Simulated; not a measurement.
**MoSe₂: a line through a two-coordinate scan**

The task here is to estimate one member of a computed series from the others.

Computed with an electronic-structure code (DFT PBE+D3(BJ), scalar-relativistic, plane waves, PAW, unless a step's input says otherwise).

1 further run of the same task is left out (set aside as unsound or not needed).

### The system as given

It takes space group R3m (No. 160, trigonal). The conventional cell has a = 3.283 Å, b = 3.283 Å, c = 18.992 Å, α = 90.00°, β = 90.00°, γ = 120.00°. Mo (site symmetry 3m) is surrounded by 6 Se at 2.53 Å. Around Se (site symmetry 3m) lie 3 Mo at 2.53 Å.

Structure file:

```
Mo Se
1.0
     1.64126    0.94758    6.33075
    -1.64126    0.94758    6.33075
     0.00000   -1.89516    6.33075
Mo Se
1 2
Direct
  0.66685 0.66685 0.66685
  0.24548 0.24548 0.24548
  0.42143 0.42143 0.42143
```

It is the result of an earlier relaxation at this level (volume 19.69 Å³/atom; gap on the mesh: 0.85 eV).

### What is varied

The energy is mapped over a normal mode and a strain (zone-centre modes of the cell shown).

- amplitude of mode 7 (283 cm⁻¹), largest displacement in the unstrained cell: 5 values from −0.06 to 0.06 Å
- strain +e along z and -e/2 along x and y: 5 values from −7.0 to 7.0 %

Nothing else is relaxed (the pattern is fixed in fractional coordinates). Energies count from the relaxed high-symmetry cell. Points are written as (first, second).

The modes come from a phonon run on the reference cell, made beforehand.

The patterns, per unit of each coordinate (Å):

| atom | x1 | y1 | z1 |
| --- | --- | --- | --- |
| Mo1 | -0.500 | 0.866 | 0.000 |
| Se2 | 0.303 | -0.525 | 0.000 |
| Se3 | 0.304 | -0.527 | 0.000 |

The first run:

The input, input.yaml:

```yaml
crystal:
  lattice:
    - [1.6987003052, 0.9807450784, 5.8875996457]
    - [-1.6987003052, 0.9807450784, 5.8875996457]
    - [0.0, -1.9614901569, 5.8875996457]
  atoms:
    - { symbol: Mo, position: [0.6668513423, 0.6577120021, 0.6759906825] }
    - { symbol: Se, position: [0.2454808492, 0.2510251939, 0.2399365045] }
    - { symbol: Se, position: [0.4214344753, 0.4269944561, 0.4158744945] }
basis:
  ecutwfc: 420
kpoints:
  mp_grid: { grid: [9, 9, 9] }
hamiltonian:
  xc: pbe
  dispersion: d3bj
scf:
  occupations: { method: gaussian, width: 0.05 }
output:
  forces: true
  stress: true
  eigenvalues: true
```

Command:

```
$ dft run input.yaml --threads 1 --pin off --max-ram 2048MiB --backend cpu --events-out ev --progress --plain --runs-dir out
```

Steps of the session up to this table: Grid point (−0.03 Å, −7.0 %); Grid point (−0.03 Å, −3.5 %); Grid point (−0.03 Å, 0.0 %); Grid point (−0.03 Å, 3.5 %); The run at (−0.03 Å, 7.0 %).

One table of the session follows, with a row left open; its other results are not shown here.

```
strain +e along z and -e/2 along x and y (%)  energy (meV)  slope (meV per %)  pressure (GPa)  band gap on the k-mesh (eV)  largest force on an atom (eV/Å)
                                        −7.0           227                −57            2.52                         0.00                             1.34
                                        −3.5            73                −30            1.18                         0.50                             0.90
                                         0.0             ?                  ?               ?                            ?                                ?
                                         3.5            68                 28           −0.54                         1.02                             0.78
                                         7.0           214                 56           −0.79                         0.89                             1.08
```

Estimate the missing values for strain +e along z and -e/2 along x and y (%) = 0.0.

Worked estimate for «energy (meV)». A straight line through the neighbours (−3.5, 73) and (3.5, 68) gives 73 + (68 − 73) × (0.0 − −3.5) / (3.5 − −3.5) = 70; a parabola fitted to 4 rows on both sides gives 21.

The run gave: energy (meV): 20; slope (meV per %): −1; pressure (GPa): 0.12; band gap on the k-mesh (eV): 0.84; largest force on an atom (eV/Å): 0.84. In «energy (meV)» the line misses by +50 and the parabola by +1.

Energies count from the relaxed high-symmetry cell. Slopes come from the forces (and the stress, where the cell changes), not from differences of energies.

**Reading.** The lowest point of the line is at 0.0 %, 20 meV from the zero. A fit to energies and slopes at the lowest point and its two neighbours puts the minimum at 0.07 %, with a curvature of about 8.1 meV per %². The highest point computed, at −7.0 %, lies 207 meV above the lowest. The gap on the mesh reads zero on part of the line; semilocal functionals close small gaps early. This is one cut through a surface in two coordinates; the map's lowest point lies off it. The gap on the mesh closes on part of the grid.

Time and hardware: 7 timed runs behind this (inputs of 3 atoms) took 19 s to 4.3 min of wall time each (median 24 s), on one thread of Intel Xeon 6975P-C (Granite Rapids). Among them: PBE+D3(BJ) single point (5 runs), 19 to 24 s each; PBE+D3(BJ) cell relaxation, 26 s. The times give a sense of scale, and aren't a controlled comparison. The hosts were shared, and the program was a development build.
